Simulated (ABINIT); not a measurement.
Runs of ABINIT 10.8.3 (patched build) on HfS2. Symmetry: P-3m1, No. 164, trigonal system. The conventional cell has a = 3.640 Å, b = 3.640 Å, c = 6.056 Å, α = 90.00°, β = 90.00°, γ = 120.00°. Around Hf (site symmetry -3m) lie 6 S at 2.54 Å. Around S (site symmetry 3m) lie 3 Hf at 2.54 Å. The cell is a database's computed one.

```csv
task,level,potentials or basis,k mesh,cutoff (eV),fine-grid cutoff,gap on the mesh (eV),pressure (GPa),largest force (eV/Å)
band structure,BLYP,JTH PAW PBE v2.0,8 × 8 × 5,544,1088.46 eV,(c),5.3,0.39
single point,LDA,JTH PAW LDA v2.0,10 × 10 × 6,544,1088.46 eV,1.05,-4.3,0.26
band structure,revPBE,JTH PAW PBE v2.0,8 × 8 × 5,544,1088.46 eV,1.27,3.2,(b)
band structure,PBE,SPMS NC PBE v1.0,8 × 8 × 5,626,-,1.23,1.7,0.20
single point,r2SCAN,JTH PAW PBE v2.0,5 × 5 × 3,653,1251.72 eV,1.66,0.7,0.01
single point,PBE,JTH PAW PBE v2.0,6 × 6 × 4,544,1088.46 eV,1.23,1.6,(a)
band structure,LDA-VWN,JTH PAW LDA v2.0,8 × 8 × 5,544,1088.46 eV,1.06,-4.4,0.27
single point,PBE,JTH PAW PBE v2.0,10 × 10 × 6,544,1088.46 eV,1.20,1.5,0.17
band structure,LDA-PZ,JTH PAW LDA v2.0,8 × 8 × 5,544,1088.46 eV,1.06,-4.2,0.25
band structure,BP86,JTH PAW PBE v2.0,8 × 8 × 5,544,1088.46 eV,1.20,1.8,0.18
band structure,LDA-Teter,JTH PAW LDA v2.0,8 × 8 × 5,544,1088.46 eV,1.06,-4.2,0.26
band structure,OLYP,JTH PAW PBE v2.0,8 × 8 × 5,544,1088.46 eV,1.35,(d),0.14
```

Alike in all rows: no spin polarisation; cell as given; smearing fermi-dirac 0.05 eV.

Task: Fill in the values left out.

Result: (a) 0.16; (b) 0.23; (c) 1.25; (d) 2.1.

Caveats: spin-orbit coupling is left out, which moves the levels of the heavy elements; this functional lacks dispersion, which binds the layers, so the pressure and a relaxed spacing across them are unreliable (some runs); the PAW data sets were made with another functional, which shifts forces and pressure a little (some runs); an odd mesh through Γ misses points on the zone boundary, where band edges often lie (some runs).

A k mesh can miss the band edges, and the runs leave out spin-orbit coupling on Hf.

Cost: 12 timed runs behind this (inputs of 3 atoms) needed 29 s to 2 min of wall time each (median 1.7 min), on one thread of Arm Neoverse V1 or Arm Neoverse V2. For example: PBE single point (2 runs), 29 to 84 s each; r2SCAN single point, 70 s; LDA-VWN band structure, 98 s; LDA-PZ band structure, 1.8 min; OLYP band structure, 2 min; BP86 band structure, 2 min. Launch command: `abinit run.abi > log 2>&1`. The times give a sense of scale, and aren't a controlled comparison. The hosts were shared, so the times are rough.
